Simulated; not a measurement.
NbRu under changes of volume

One of the cells (15.210 Å³/atom); the others are scaled copies at fixed shape and fractional positions:

```
Ru Nb
1.0
     3.00000    0.00000    0.00000
     0.00000    3.00000    0.00000
     0.00000    0.00000    3.38000
Ru Nb
1 1
Direct
  0.50000 0.50000 0.50000
  0.00000 0.00000 0.00000
```

| Item | Value |
| --- | --- |
| Program | unnamed code |
| Functional | LDA |
| Potentials or basis | all-electron LAPW, scalar-relativistic |
| Cutoff | 256 eV (chosen from the basis error) |
| Basis error allowed | 0.001 eV/atom |
| k mesh | 9 × 9 × 8 |
| Occupations | fermi-dirac, width 0.05 eV |
| Spin | no spin polarisation |

```tsv
volume (Å³/atom)	energy over the lowest point (meV/atom)	pressure (GPa)
14.297	?	?
14.602	19.75	11.4
14.906	4.33	5.2
15.210	0.00	-0.4
15.514	5.69	-5.4
15.818	20.41	-9.9
16.123	43.26	-14.0
```

Q: What does the run at 14.297 Å³/atom give?

A: Energy over the lowest point 47.53 meV/atom; pressure 18.3 GPa.

Worked out: A Birch-Murnaghan fit of order 3 (a polynomial in V^(-2/3)) to the other rows has its minimum at 15.18 Å³/atom with B0 = V·E''(V) = 265 GPa and B' = 4.3 at fixed shape and positions, which overstates the stiffness. It gives 47.69 meV/atom at 14.297 Å³/atom, against the run's 47.53, and -dE/dV = 18.2 GPa, against 18.3.

Energies are extrapolated to zero smearing.

The runs don't all hold the same shells in valence.

Run times: 7 timed runs behind this (LDA single point; inputs of 2 atoms) took 25 to 29 s of wall time each (median 28 s), on one thread of Arm Neoverse V1. Launch command: `dft run input.yaml --threads 1 --pin off --max-ram 3072MiB --backend cpu --events-out ev --progress --plain --runs-dir out`. The hosts were shared with other jobs. The program was a development build.
